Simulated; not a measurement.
**Cd₂TeSe as a strained film**

The calculation used DFT PBE, scalar-relativistic, plane waves, PAW. Run with 420 eV cutoff, 8×8×6 k-mesh, Gaussian smearing of 0.02 eV, no spin polarisation.

The relaxed crystal:

```
Cd Te Se
1.0
     4.53638    0.00000    0.00000
     0.00000    4.53638    0.00000
     0.00000    0.00000    6.39388
Cd Te Se
2 1 1
Direct
  0.50000 0.00000 0.76714
  0.00000 0.50000 0.23286
  0.00000 0.00000 0.50000
  0.50000 0.50000 0.00000
```

The a-b plane is strained alike in both directions, as on a substrate, while c and the atoms relax within the symmetry that the strain leaves. Stress is positive in compression; energies are free energies at the smearing used, per atom.

```tsv
strain (%)	c (Å)	σ in plane (GPa)	ΔE (meV/atom)
-6.0	6.8896	2.81	32.95
-4.0	6.7287	1.76	14.02
-2.0	6.5642	0.83	3.33
+0.0	6.3939	0.00	0.00
+2.0	6.2195	-0.76	3.21
+4.0	6.0393	-1.45	12.24
```

**Question.** Get the biaxial modulus twice, from the stresses and from the energies of the innermost pair.

**Answer.** From stress: M = −Δσ/Δε = (0.83 − (-0.76)) / 0.040 = 40 GPa. Two in-plane directions each store σε/2, so the energy density is Mε²: M = (mean ΔE)/(V ε²) = 3.27 meV / (32.895 Å³ × 0.020²) × 0.16022 GPa Å³/meV = 40 GPa. The two agree.

**Question.** How well does Mε², with M from the stresses, predict the outermost points?

**Answer.** 29.4 meV predicted against 33.0 computed at -6.0 %; 13.1 meV predicted against 12.2 computed at +4.0 %. Compression costs more than stretching, the usual sign of bonds that stiffen as they shorten.

**Question.** How does c respond, and up to what thickness can a film with 1 % or 2 % misfit stay coherent on a thick substrate?

**Answer.** c answers with ε_c = −1.35 ε. In an isotropic solid that ratio is 2ν/(1 − ν), so ν = r/(2 + r) = 0.40. A film of thickness h stores Mε²h per area, 4.0 mJ/m² per nm at 1 %. The Matthews–Blakeslee balance for pure edge misfit dislocations, h = b/(8πf(1 + ν)) × (ln(h/b) + 1), with b taken as the in-plane vector a = 4.54 Å, solved by iteration, gives 4.1 nm at f = 1 % and 1.3 nm at 2 %. This is an isotropic estimate in which the moduli cancel; the real Burgers vector, glide system, anisotropy and slow kinetics can shift it by a factor of a few, mostly upward.

Cost: 6 runs of about 15 core-minutes in all, on Arm Neoverse V1 (shared hosts).